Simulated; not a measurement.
Crystal: AgAu.

```xyz
2
Lattice="1.4576 0.8415 4.7306 -1.4576 0.8415 4.7306 0.0000 -1.6831 4.7306" Properties=species:S:1:pos:R:3 pbc="T T T"
Au    0.0000    0.0000    7.0960
Ag    0.0000    0.0000    0.0000
```

The cell comes from a database or a generator and needn't be the stable form of this composition.

Below is the output of the program for this cell. Logs are shortened: lines on timing, memory, paths and dates and some standing lists are left out, and cuts for length are marked.

```text
Warning: RAYON_NUM_THREADS=1 ignored (pool sized by the plan → 1); use --threads N
The last accepted step is kept in <dir> (removed where the run ends without a failure and the disk answers)
LAPW: plane waves up to 8.256 Å⁻¹, error target 1.0e-3 eV per atom; small_component_spin mean_spin; Ag in spheres of 1.402 Å, 19 of its electrons in bands, Dirac shells []; Au in spheres of 1.414 Å, 43 of its electrons in bands, Dirac shells [] (how accurate: hamiltonian.pseudopotentials.lapw.basis_error, Limitations)
Engine: dft, x86_64-unknown-linux-gnu
Pseudopotentials: kind: all_electron
Pseudopotential: Au, LAPW, valence charge 43, lapw/all_electron/scalar/gaussian/Au, Koelling and Harmon's equation, gaussian nucleus
Pseudopotential: Ag, LAPW, valence charge 19, lapw/all_electron/scalar/gaussian/Ag, Koelling and Harmon's equation, gaussian nucleus
Functional definition: PBEsol
  exchange = pbesol_x
  correlation = pbesol_c
Crystal: 2 atoms, lattice volume = 34.816 Å³
Basis set: ecut = 259.66810322817514 eV, 337 PW (Γ), FFT grids on a1−a3, a2−a3, a3, exchange–correlation at level 2
Bands: 38, of which v1, the nominal top of the filled ones, is band 31 counted from 1 (30 counted from 0)
Symmetry: 12 space group operations
Space group: R-3m (ITA 166), of the structure as read, at distance tolerance 3.3e-5 Å
k-points: 146 of 1331
Non-local potential: Au, projectors of the file, none
Non-local potential: Ag, projectors of the file, none
Initial density: superposition of atomic densities (chi_scale 0.1, normalization cell, long waves kept (reshape's long-wave potential 0.02 eV rms))
Initial wavefunctions: plane waves of lowest kinetic energy (no species holds an atomic orbital)
Functional: x = pbesol(κ = 0.804, μ = 0.12345679012345678), c = pbesol(β = 0.046)
iter 1 solved again at ethr=2.95e-4 eV; its pass at ethr=1.00e-1 eV (dr2=1.83e-1 eV) is discarded
SCF iter   1: F=—  HF=-661671.366764 eV  |F-HF|=—  |Δ(HF+E_count)|=         —  Δρ=2.77e-2  dr2=1.83e-1  ethr=2.95e-4  ⟨swp⟩=2.9  Hψ=35707  notcnv=0
preconditioner: auto → LDOS  [metal: Δε(μ)=0.006 eV  Ē_g=13.497 eV  σ=0.050 eV  W_gap=0.03  n_scr=16 (ndim 8)  ℏωp=29.5 eV  f_vac=0.012  D(μ)=0.53/eV (n_scr^D=2)  β→1.0]
SCF iter   2: F=—  HF=-661671.742557 eV  |F-HF|=—  |Δ(HF+E_count)|=   3.76e-1  Δρ=1.07e-2  dr2=2.36e-2  ethr=2.95e-4  ⟨swp⟩=3.0  Hψ=18601  notcnv=0
preconditioner: auto → Kerker (q_TF=auto, 3.004 Å⁻¹)  [metal: Δε(μ)=0.092 eV  Ē_g=14.674 eV  σ=0.050 eV  W_gap=0.43  n_scr=16 (ndim 8)  ℏωp=29.5 eV  f_vac=0.001  D(μ)=0.28/eV (n_scr^D=0)  β→0.5]
SCF iter   3: F=—  HF=-661670.781985 eV  |F-HF|=—  |Δ(HF+E_count)|=   9.61e-1  Δρ=4.77e-3  dr2=6.12e-3  ethr=3.81e-5  ⟨swp⟩=3.0  Hψ=18572  notcnv=0
[... 75 lines left out ...]
SCF 7 converged in 2 iterations: F = -661670.445089 eV  dr2 = 1.21e-8
relax step   7: F+E_penalty+E_count = -661670.44508907 eV  Δ(F+E_penalty+E_count) = +9.073e-7 eV  max|allowed force component| = 9.992e-30 eV/Å  Δτ_max = 0.0000 Å  P = +30.000 GPa  Ω = 29.258 Å³  stress off target by 1.00e-3 GPa  SCF on the basis re-selected at this cell (its energy is not comparable with the rows above)  (2 SCF iters)
basis re-selected at this cell: Δ(F+E_penalty+E_count) = +9.073e-7 eV, ΔP = -0.000 GPa vs the last step (what re-selecting the basis moved, after the strain that the cell walked since its last selection, with what the two solves' SCF thresholds leave and, on support functions, any second-order correction that the steps lacked; it is no measure of the basis error at this ecutwfc). This SCF's stress stands 1.00e-3 GPa from its target on what of the cell is left free (relax.cell.stress_tol is 5.00e-2 GPa) and its largest allowed force component is 9.99e-30 eV/Å (relax.f_tol is 5.00e-3 eV/Å): within both
SCF converged after 2 iterations
Free energy (F): -661670.445089 eV
Harris-Foulkes:  -661670.445089 eV  (|F-HF|=1.89e-8)
Internal energy: -661670.441572 eV  (E = F + TS)
E sigma→0 (E₀):  -661670.443330 eV
Entropy (-TS):   -0.003517 eV (-1.759 meV/atom)
Fermi energy:    26.459646 eV
--- Per-component energies (eV) ---
  E_band       = -3879.623033
  E_kinetic    = 740483.415290
  E_xc         = -13772.311131
  E_electrostatic = -1388381.545731  (all electrons and nuclei)
  E_smearing   = -0.003517  (= −TS)
  E_closure    = 0.000000  (closes the sum)
  E_atoms      = -661663.464635  (free atoms, spherical and without spin; not in F)
  Σ components = -661670.445089   (vs F -661670.445089, Δ=0.00e0)
  Basis errors (estimates in eV, not in F): energy 2.8e-4 per atom: plane waves 2.5e-4 (1.3e-4 summed), levels above the bands 1.4e-120, relativity 1.5e-8, radial functions 2.3e-5, core shells 5.2e-6; eigenvalues (radial functions only) 2.7e-6; not estimated: angular momenta, meshes, grids; target (lapw.basis_error) 1.0e-3; muffin-tin radii Ag 1.323 Å, Au 1.334 Å
--- Forces (eV/Å), atoms counted from 1 ---
  atom   1  Au    -0.00000000     0.00000000     0.00000000
  atom   2  Ag     0.00000000     0.00000000    -0.00000000
  max |Σ_I F_I| component: 1.37e-29 eV/Å
--- Stress (GPa, compression-positive) ---
       29.999167      -0.000000       0.000000
       -0.000000      29.999167      -0.000000
        0.000000      -0.000000      30.001000
  P = ⅓ Tr σ = 29.9998 GPa (299.998 kbar)
--- Relaxed structure (6 steps of the walk, 6 accepted, 1 SCFs on fresh bases) ---
  F+E_penalty+E_count = -661670.44508907 eV   max|allowed force component| = 9.992e-30 eV/Å   (the final SCF, on the basis selected at the relaxed cell)
  cell:  # Å, volume = 29.2580 Å³
    - [1.3717719951963072, 0.7919929306775647, 4.488386296658655]
    - [-1.3717719951963072, 0.7919929306775647, 4.488386296658655]
    - [-1.5198976094072045e-33, -1.583985861402569, 4.488386296650285]
  atoms:
    - { symbol: Au, position: [0.5000000000000001, 0.5000000000000001, 0.5] }
    - { symbol: Ag, position: [2.9744833514896243e-34, 4.663974842379005e-34, 5.3807091304266395e-34] }
```

Question: Write the input and the command behind it.

Answer: Relaxation of cell and atoms with PBEsol, no spin polarisation. The files as run (others can give the same):

input.yaml
```yaml
crystal:
  lattice:
    - [1.4575878671, 0.8415387474, 4.7306410783]
    - [-1.4575878671, 0.8415387474, 4.7306410783]
    - [0.0, -1.6830774949, 4.7306410783]
  atoms:
    - { symbol: Au, position: [0.5, 0.5, 0.5] }
    - { symbol: Ag, position: [0.0, 0.0, 0.0] }
kpoints:
  mp_grid: { grid: [11, 11, 11] }
scf:
  occupations: { method: fermi_dirac, width: 0.05 }
hamiltonian:
  xc: pbesol
  pseudopotentials: { kind: all_electron, lapw: { basis_error: 0.001 } }
output:
  forces: true
  stress: true
relax:
  f_tol: 0.005
  max_steps: 60
  cell: { p_target: 30 }
```

Potentials or basis: all-electron LAPW, scalar-relativistic.
Launch:
```sh
$ dft run input.yaml --threads 1 --pin off --max-ram 3072MiB --backend cpu --events-out ev --progress --plain --runs-dir out
```

Caveat: the volume moved by over 15 %.

The PBEsol cell relaxation behind this (2 atoms in its input) took 7 min of wall time on one thread of Intel Xeon at 2.5 GHz (Skylake/Cascade Lake), with a peak memory of 0.75 GiB. The host was shared with other jobs. The program was a development build.
